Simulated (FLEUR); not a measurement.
# CuO (P4/mmm) in FLEUR: notebook, part 2 of 2

FLEUR MaX-R8.1 (later development tree). The steps go on from the part before.

## 3. Equation of state, r2SCAN, 10.54 Å³/atom (volume scaled by 0.94)

Changes to inp.xml since step 2:

```diff
@@ -6,3 +6,3 @@
    <calculationSetup>
-      <cutoffs Kmax="5.08" Gmax="15.7" GmaxXC="15.7" numbands="0"/>
+      <cutoffs Kmax="5.24" Gmax="16.2" GmaxXC="16.2" numbands="0"/>
       <scfLoop itmax="80" minDistance="0.0001" maxIterBroyd="30" imix="Anderson" alpha="0.05" precondParam="0.0" spinf="2.0" sdNocoIR="T"/>
@@ -27,3 +27,3 @@
       <xi:include xmlns:xi="http://www.w3.org/2001/XInclude" href="sym.xml"> </xi:include>
-      <bulkLattice scale="1.0">
+      <bulkLattice scale="0.9795861087">
          <bravaisMatrix>
@@ -37,3 +37,3 @@
       <species name="Copper (Cu)" element="Cu" atomicNumber="29">
-         <mtSphere radius="1.93" gridPoints="639" logIncrement="0.019"/>
+         <mtSphere radius="1.87" gridPoints="639" logIncrement="0.019"/>
          <atomicCutoffs lmax="8" lnonsphr="8"/>
@@ -52,3 +52,3 @@
       <species name="Oxygen (O)" element="O" atomicNumber="8">
-         <mtSphere radius="1.47" gridPoints="487" logIncrement="0.022"/>
+         <mtSphere radius="1.43" gridPoints="487" logIncrement="0.022"/>
          <atomicCutoffs lmax="8" lnonsphr="8"/>
```

Potentials or basis: all-electron, FLAPW.

The run is started by

```sh
> inpgen -f crystal.txt -profile fastHighL
> # inp.xml edited to the form shown
> fleur_MPI
```

Wall time 11 min (1 thread of Intel Xeon at 2.70GHz, shared host); peak memory 0.16 GiB.

Results (log left out):

- Free energy: -141262.6932 eV
- Band gap on the k mesh: none (metal or under the smearing width)
- Valence electrons inside the program's atomic spheres: Cu 17.02, 16.98; O 4.63, 4.58 (radii Cu 1.87, O 1.43 bohr)

Caveat: the meta-GGA is that of a development version, with a GGA for the radial functions and cores and without core tails; an odd number of electrons without spin polarisation forces a metal; a magnetic or distorted state may lie lower; the run has no spin polarisation; semilocal functionals often make such compounds metallic where correlation or magnetic order opens a gap, which also shifts bond lengths.

## 4. Equation of state, r2SCAN, 10.77 Å³/atom (volume scaled by 0.96)

Changes to inp.xml since step 3:

```diff
@@ -27,3 +27,3 @@
       <xi:include xmlns:xi="http://www.w3.org/2001/XInclude" href="sym.xml"> </xi:include>
-      <bulkLattice scale="0.9795861087">
+      <bulkLattice scale="0.9864848297">
          <bravaisMatrix>
```

The run is started by

```sh
> inpgen -f crystal.txt -profile fastHighL
> # inp.xml edited to the form shown
> fleur_MPI
```

Run time: 12 min. Hardware: 1 thread of Intel Xeon at 2.70GHz, shared host; peak memory 0.17 GiB.

The run converged. Its results:

| Property | Result |
| --- | --- |
| Free energy | -141262.7216 eV |
| Band gap on the k mesh | none (metal or under the smearing width) |
| Valence electrons inside the program's atomic spheres | Cu 17.01, 16.96; O 4.62, 4.57 (radii Cu 1.87, O 1.43 bohr) |

Caveat: the meta-GGA is that of a development version, with a GGA for the radial functions and cores and without core tails; an odd number of electrons without spin polarisation forces a metal; a magnetic or distorted state may lie lower; the run has no spin polarisation; semilocal functionals often make such compounds metallic where correlation or magnetic order opens a gap, which also shifts bond lengths.

## 5. Equation of state, r2SCAN, 11.22 Å³/atom

Changes to inp.xml since step 4:

```diff
@@ -27,3 +27,3 @@
       <xi:include xmlns:xi="http://www.w3.org/2001/XInclude" href="sym.xml"> </xi:include>
-      <bulkLattice scale="0.9864848297">
+      <bulkLattice scale="1.0000000000">
          <bravaisMatrix>
```

The run is started by

```sh
> inpgen -f crystal.txt -profile fastHighL
> # inp.xml edited to the form shown
> fleur_MPI
```

Run time: 13 min. Hardware: 1 thread of Intel Xeon at 2.70GHz, shared host; peak memory 0.18 GiB.

Results (log left out):

```
Free energy                                           : -141262.6907 eV
Band gap on the k mesh                                : none (metal or under the smearing width)
Valence electrons inside the program's atomic spheres : Cu 16.99, 16.94; O 4.60, 4.55 (radii Cu 1.87, O 1.43 bohr)
```

Caveat: the meta-GGA is that of a development version, with a GGA for the radial functions and cores and without core tails; an odd number of electrons without spin polarisation forces a metal; a magnetic or distorted state may lie lower; the run has no spin polarisation; semilocal functionals often make such compounds metallic where correlation or magnetic order opens a gap, which also shifts bond lengths.

## 6. Equation of state, r2SCAN, 11.67 Å³/atom (volume scaled by 1.04)

Changes to inp.xml since step 5:

```diff
@@ -27,3 +27,3 @@
       <xi:include xmlns:xi="http://www.w3.org/2001/XInclude" href="sym.xml"> </xi:include>
-      <bulkLattice scale="1.0000000000">
+      <bulkLattice scale="1.0131594038">
          <bravaisMatrix>
```

Potentials or basis: all-electron, FLAPW.

The run is started by

```sh
> inpgen -f crystal.txt -profile fastHighL
> # inp.xml edited to the form shown
> fleur_MPI
```

Wall time 13 min (1 thread of Intel Xeon at 2.70GHz, shared host); peak memory 0.18 GiB.

It converged, with:

- Free energy: -141262.5656 eV
- Band gap on the k mesh: none (metal or under the smearing width)
- Valence electrons inside the program's atomic spheres: Cu 16.97, 16.92; O 4.58, 4.53 (radii Cu 1.87, O 1.43 bohr)

Caveat: the meta-GGA is that of a development version, with a GGA for the radial functions and cores and without core tails; an odd number of electrons without spin polarisation forces a metal; a magnetic or distorted state may lie lower; the run has no spin polarisation; semilocal functionals often make such compounds metallic where correlation or magnetic order opens a gap, which also shifts bond lengths.

## 7. Equation of state, r2SCAN, 11.89 Å³/atom (volume scaled by 1.06)

Changes to inp.xml since step 6:

```diff
@@ -27,3 +27,3 @@
       <xi:include xmlns:xi="http://www.w3.org/2001/XInclude" href="sym.xml"> </xi:include>
-      <bulkLattice scale="1.0131594038">
+      <bulkLattice scale="1.0196128224">
          <bravaisMatrix>
```

The run is started by

```sh
> inpgen -f crystal.txt -profile fastHighL
> # inp.xml edited to the form shown
> fleur_MPI
```

Wall time 15 min (1 thread of Intel Xeon at 2.70GHz, shared host); peak memory 0.18 GiB.

Results (log left out):

| Property | Result |
| --- | --- |
| Free energy | -141262.4688 eV |
| Band gap on the k mesh | none (metal or under the smearing width) |
| Valence electrons inside the program's atomic spheres | Cu 16.96, 16.91; O 4.57, 4.53 (radii Cu 1.87, O 1.43 bohr) |

Caveat: the meta-GGA is that of a development version, with a GGA for the radial functions and cores and without core tails; an odd number of electrons without spin polarisation forces a metal; a magnetic or distorted state may lie lower; the run has no spin polarisation; semilocal functionals often make such compounds metallic where correlation or magnetic order opens a gap, which also shifts bond lengths.

## 8. Equation of state, r2SCAN

No new run: the results of the series are fitted here.

Results:

| Property | Result |
| --- | --- |
| Equilibrium volume | 10.87 Å³/atom |
| Bulk modulus at fixed shape and positions | 159 GPa |

Energy against volume, from the lowest point:
```
volume (Å³/atom)  energy (meV/atom)
          10.545               4.73
          10.769               0.00
          11.218               5.14
          11.667              26.00
          11.891              42.14
```

Caveat: the meta-GGA is that of a development version, with a GGA for the radial functions and cores and without core tails; the cell was scaled at fixed shape and fractional positions, which overstates the stiffness of a crystal with free parameters, most of all of layers and chains; the run has no spin polarisation.
